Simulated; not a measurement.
# NbRu (P4/mmm): a run that goes wrong, beside a sound one

Two runs on NbRu: the first has a flaw, the second is sound.

Everything below comes from runs of the program. Logs are shortened: lines on timing, memory, paths and dates and some standing lists are left out, and cuts for length are marked.

**1. The structure**

Symmetry: P4/mmm, No. 123, tetragonal system. Conventional cell: a = 3.000 Å, b = 3.000 Å, c = 3.380 Å, α = 90.00°, β = 90.00°, γ = 90.00°. Ru (site symmetry 4/mmm) has 8 Nb at 2.71 Å and 4 Ru at 3.00 Å as nearest neighbours. Nb (site symmetry 4/mmm) is surrounded by 8 Ru at 2.71 Å and 4 Nb at 3.00 Å.

**2. A run with an altered input**

File input.yaml:

```yaml
crystal:
  lattice:
    - [3.0, 0.0, 0.0]
    - [0.0, 3.0, 0.0]
    - [0.0, 0.0, 3.38]
  atoms:
    - { symbol: Ru, position: [0.5, 0.5, 0.5] }
    - { symbol: Nb, position: [0.0, 0.0, 0.0] }
hamiltonian:
  xc: r2scan
  pseudopotentials: { kind: paw }
kpoints:
  mp_grid: { grid: [9, 9, 8] }
scf:
  occupations: { method: fixed }
  max_iter: 50
output:
  forces: true
  stress: true
  eigenvalues: true
relax:
  f_tol: 0.01
  max_steps: 40
  cell: { stress_tol: 0.05 }
```

Potentials or basis: built-in PAW.

On the command line:

```bash
$ dft run input.yaml --threads 2 --pin off --max-ram 5632MiB --backend cpu --events-out ev --progress --plain --runs-dir out
```

The program printed:

```text
Error: inconsistent input (scf.occupations.method, magnetization): a σ = 0 step fill (method: fixed, or a smearing width below the step floor) cannot realise an odd electron count (29) without a locked total moment — the per-k integer fill puts the same N_el/2 bands in each spin channel; set magnetization.spin_polarized: true with magnetization.spin_locking.lock_magnetization: hard and an odd magnetization.initial_magnetization (the unpaired electron then fills one channel), or use a smearing method with a finite width, such as fermi_dirac
```

Run time: 0.11 s. Hardware: 2 threads of Intel Xeon 6975P-C (Granite Rapids), shared host; peak memory 0.11 GiB.

The program refused the input. What is wrong with the input: fixed occupations whatever the gap (scf.occupations = method fixed).

**3. Relaxation of cell and atoms, r2SCAN**

input.yaml: that of step 2 with these lines changed.

```diff
@@ -14,4 +14,3 @@
 scf:
-  occupations: { method: fixed }
-  max_iter: 50
+  occupations: { method: fermi_dirac, width: 0.05 }
 output:
@@ -20,2 +19,6 @@
   eigenvalues: true
+  write_density: true
+  write_potential: true
+  elf: true
+  volumetric_format: npy
 relax:
```

Potentials or basis: built-in PAW.

On the command line:

```bash
$ dft run input.yaml --threads 2 --pin off --max-ram 5632MiB --backend cpu --events-out ev --progress --plain --runs-dir out
```

Run time: 11 s. Hardware: 2 threads of Intel Xeon 6975P-C (Granite Rapids), shared host; peak memory 0.49 GiB.

It converged, with:

- Free energy: -10454.7979 eV
- Relaxed volume: 15.78 Å³/atom
- Relaxed cell: a = 3.057 Å, b = 3.057 Å, c = 3.376 Å, α = 90.00°, β = 90.00°, γ = 90.00°
- Space group after relaxing (to 0.05 Å): P4/mmm (No. 123)
- Energy gained by relaxing: 19.3 meV/atom
- Ionic steps: 5
- Pressure after relaxing: 0.0 GPa
- Band gap on the k mesh: none (metal or under the smearing width)

Step by step:
```csv
step,energy change (eV),largest force (eV/Å),volume (Å³)
1,0.0000,0.0000,30.42
2,-0.0371,0.0000,31.68
3,-0.0379,0.0000,31.56
4,-0.0379,0.0000,31.55
5,-0.0387,0.0000,31.55
```

Final structure:
```cif
data_structure
_symmetry_space_group_name_H-M 'P 1'
_symmetry_Int_Tables_number 1
_cell_length_a 3.0570
_cell_length_b 3.0570
_cell_length_c 3.3761
_cell_angle_alpha 90.000
_cell_angle_beta 90.000
_cell_angle_gamma 90.000
_cell_volume 31.55
loop_
_atom_site_label
_atom_site_type_symbol
_atom_site_fract_x
_atom_site_fract_y
_atom_site_fract_z
_atom_site_occupancy
Ru1 Ru 0.50000 0.50000 0.50000 1
Nb1 Nb 0.00000 0.00000 0.00000 1
```

Levels at points of the mesh, in eV from the Fermi level:
```
            k point  band 12  band 13  band 14  band 15  band 16  band 17
 (0.00, 0.00, 0.00)    -2.50    -2.50    -1.64     0.38     1.64     3.73
(0.00, 0.00, -0.50)    -2.65    -1.92    -1.92    -0.94     0.25     0.45
```

Caveat: the plane-wave basis is chosen anew once the cell has moved, so the energies of steps on either side of that aren't comparable; the PAW data sets come from PBE, with cores solved anew for the run's functional, which leaves a small shift of forces and pressure.
